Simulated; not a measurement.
# ZrGeSe: how the free axis answers a strain

ZrGeSe, P4/nmm, a = 3.681 Å, c = 8.268 Å. The structure is a COD entry; whether it is the stable form wasn't checked. The program: PBEsol, PAW, 420 eV, Γ-centred 10×10×4 mesh on 6 atoms, Gaussian smearing 0.10 eV; no spin polarisation. Series: uniaxial strain along c, with a, b and atoms relaxed; x is the strain in per cent. y is the change of a in per cent of 3.681 Å.

| x (%) | y (%) |
| --- | --- |
| -4.5 | ? |
| -3.0 | 0.77 |
| -1.5 | 0.39 |
| 0.0 | 0.00 |
| 1.5 | -0.39 |
| 3.0 | -0.77 |
| 4.5 | -1.12 |

Fit y = c1 x + c2 x² to the other rows, say what c1 measures, and predict the missing y.

Least squares on the rows shown. y = −0.2556 x + 0.001044 x². So −c1 = 0.256 is Poisson's ratio for this pair of axes. At x = -4.5 the fit asked for gives 1.17 %. The run gave 1.18 %, so the fit is 0.01 % too low, within twice the rms miss on the fitted rows (0.009 %).

Timing: 7 of the runs behind this (inputs of 6 atoms) took 23 s to 2.5 min of wall time each (median 88 s), on one thread of Arm Neoverse V1 or Arm Neoverse V2. The hosts were shared with other jobs. The program was a development build.
